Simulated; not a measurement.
**TlI (Cmcm): a single-point run**

The task is a single-point run on TlI (Cmcm). The structure is shown as the input types it.

Computed with an electronic-structure code (DFT r2SCAN, scalar-relativistic, plane waves, PAW, unless a step's input says otherwise).

2 further runs of the same task are left out: 2 that didn't finish. Runs told in other sessions of the task aren't counted.

**Experimental background.**

At ambient pressure the orthorhombic Cmcm phase of TlI, which is yellow, is stable at room temperature. On heating, it gives way well below the melting point to a red cubic phase of the CsCl type. All values here are compiled ones from reference works, and are better suited to a general check than to a fine test of a calculation.

Thermochemical data for the bulk crystal give a standard enthalpy of formation from the elements of −123.9 kJ/mol [1], −123.8 kJ/mol [3] and, at 298.15 K, −29.6 kcal/mol [2]. The standard entropy is given as 127.6 J/(mol K) [4] and, at 298.15 K, as 30.5 cal/(K mol) [2]. Within each set the figures agree to rounding once the units are converted, but reference works often share their origins, so this is not independent confirmation. The room-temperature values belong to the Cmcm phase.

Thermochemical data at high temperature concern the red phase instead. Its enthalpy of sublimation is 30.0 kcal/mol at the triple point, 713 K [5], and should not be compared directly with a cohesive energy computed for the Cmcm crystal. The enthalpy of fusion, listed as 3125 cal/mol at 713.15 K [7], is an old value and lies below the usual one of about 3.5 kcal/mol.

X-ray photoelectron spectroscopy on powder places the Tl 4f7/2 level at a binding energy of 118.5 ± 0.3 eV [6].

Sources

[1] a printed reference work, on thermochemical data of elements and inorganic compounds
[2] a printed reference work, on thermochemical data of tellurium, terbium, thallium, thorium compounds
[3] a printed reference work, on standard thermochemical data of inorganic substances
[4] a printed reference work, on thermodynamic data and electrode potentials of thallium
[5] a printed reference work, on phase transition enthalpies of elements and inorganic compounds
[6] a printed reference work, on XPS binding energies of thallium, lead and bismuth compounds
[7] a printed reference work, on heats of fusion and vaporization of inorganic substances

This is context; the session makes no direct comparison.

**1. Starting point**

It takes space group Cmcm (No. 63, orthorhombic). Conventional cell: a = 4.677 Å, b = 13.060 Å, c = 5.257 Å, α = 90.00°, β = 90.00°, γ = 90.00°. Tl (site symmetry m2m) has 5 I at 3.34 to 3.54 Å in its first shell of neighbours. I (site symmetry m2m) is surrounded by 5 Tl at 3.34 to 3.54 Å.

Coordinates:

```xyz
4
Lattice="2.3386 -6.5301 0.0000 2.3386 6.5301 0.0000 0.0000 0.0000 5.2572" Properties=species:S:1:pos:R:3 pbc="T T T"
Tl    2.3386   -1.4156    1.3143
Tl    2.3386    1.4156    3.9429
I     2.3386   -4.7590    1.3143
I     2.3386    4.7590    3.9429
```

**2. Running it**

input.yaml reads:

```yaml
crystal:
  lattice:
    - [2.3385854399, -6.530142527, 0.0]
    - [2.3385854399, 6.530142527, 0.0]
    - [0.0, 0.0, 5.2572379474]
  atoms:
    - { symbol: Tl, position: [0.6083875745, 0.3916124255, 0.25] }
    - { symbol: Tl, position: [0.3916124255, 0.6083875745, 0.75] }
    - { symbol: I, position: [0.8643878006, 0.1356121994, 0.25] }
    - { symbol: I, position: [0.1356121994, 0.8643878006, 0.75] }
basis:
  ecutwfc: 500
  ecutrho_ratio: 4
kpoints:
  mp_grid: { grid: [1, 1, 1] }
hamiltonian:
  xc: r2scan
scf:
  occupations: { method: gaussian, width: 0.05 }
  max_iter: 100
output:
  forces: true
  stress: true
```

Launch:

```
$ dft run input.yaml --threads 4 --pin off --max-ram 7168MiB --backend cpu --events-out ev --progress --plain --runs-dir out
```

Q: Will this input give a usable result? If not, why, and what should change?

This run ends as converged. That alone doesn't make the input a sound one.

Look at the input: kpoints.mp_grid.grid is [1, 1, 1]. The zone is sampled at a single point, which suits only large cells or molecules.

The test: set kpoints.mp_grid.grid to [6, 6, 4].

Time and hardware: one of the runs behind this, the r2SCAN single point (4 atoms in its input), took 52 s (wall time) on 4 threads of Intel Xeon Platinum 8259CL (Skylake/Cascade Lake), with a peak memory of 1.5 GiB. The host was shared, and the program was a development build.
